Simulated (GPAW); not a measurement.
Crystal: AgI.

```
I Ag
1.0
     0.00000    3.23650    3.23650
     3.23650    0.00000    3.23650
     3.23650    3.23650    0.00000
I Ag
1 1
Direct
  0.75000 0.75000 0.75000
  0.00000 0.00000 0.00000
```

Measurements of this composition are mostly on another form, of space group No. 229.

Base run:

- Program: GPAW 26.7.0
- Functional: PBE
- Potentials or basis: GPAW PAW data sets (gpaw-data 1.2.1)
- Cutoff: 600 eV
- Basis: pw
- k mesh: 7 × 7 × 7
- Occupations: fermi-dirac, width 0.05 eV
- Spin: no spin polarisation
- Hubbard terms: Ag d U = 2 eV

Its results: band gap on the k mesh 1.61 eV, direct; pressure 3.0 GPa.

Question: After a change of settings the same cell gave: band gap on the k mesh 2.08 eV, direct; pressure 3.8 GPa. Which change was it?
A. hubbard terms from Ag d U = 2 eV to Ag d U = 6 eV
B. hubbard terms from Ag d U = 2 eV to Ag d U = 8 eV
C. hubbard terms from Ag d U = 2 eV to none

Answer: A.

Caveats: spin-orbit coupling is left out, which moves the levels of the heavy elements.

Cost: 7 timed runs behind this (inputs of 2 atoms) took 60 to 63 s of wall time each (median 62 s), on one thread of Arm Neoverse V1. The hosts were shared with other jobs, which can slow a run.
